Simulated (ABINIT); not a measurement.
YbS:

```xyz
2
Lattice="0.0000 2.8385 2.8385 2.8385 0.0000 2.8385 2.8385 2.8385 0.0000" Properties=species:S:1:pos:R:3 pbc="T T T"
Yb    2.8385    2.8385    2.8385
S     0.0000    0.0000    0.0000
```

```yaml
Program: ABINIT 10.8.3 (patched build)
Task: relaxation of cell and atoms
Functional: LDA
Potentials_or_basis: JTH PAW LDA v2.0
Cutoff: 544 eV
k_mesh: 6 × 6 × 6
Occupations: fermi-dirac, width 0.05 eV
Spin: collinear spin, ferromagnetic start
Starting_moments: "[1.0, 0.0] μB"
```

At the start: pressure -8.1 GPa; volume 22.87 Å³/atom.

Problem. Where does the relaxation end?

Solution. Over 6 steps the energy falls by 80.0 meV/atom and the volume is 20.07 Å³/atom (-12.2 %); space group Fm-3m (No. 225, to 0.05 Å); moment 0.00 μB per cell.

Step by step:
```csv
step,energy change (eV),largest force (eV/Å),pressure (GPa),volume (Å³)
1,0.0000,0.0000,-8.12,45.74
2,-0.0530,0.0000,-6.94,44.61
3,-0.1544,0.0000,2.03,39.23
4,-0.1599,0.0000,-0.31,40.29
5,-0.1601,0.0000,-0.01,40.15
6,-0.1601,0.0000,0.00,40.14
```

Final structure:
```
CELL_PARAMETERS angstrom
0.00000 2.71766 2.71766
2.71766 0.00000 2.71766
2.71766 2.71766 0.00000
ATOMIC_POSITIONS crystal
Yb 0.50000 0.50000 0.50000
S 0.00000 0.00000 0.00000
```

Caveat: small starting moments can end in a higher magnetic state in this program; the volume moved by -12 % from the deposited cell, more than functionals usually miss; without U or exact exchange the f levels are misplaced, which can close gaps and shift moments and volumes.

Time and hardware: a run of the LDA cell relaxation behind this (2 atoms in its input) took 2.7 min of wall time on 4 MPI ranks of Intel Xeon Platinum 8375C (Ice Lake). Command: `mpirun --bind-to none -np 4 abinit run.abi > log 2>&1`. The host was shared, so the time is rough.
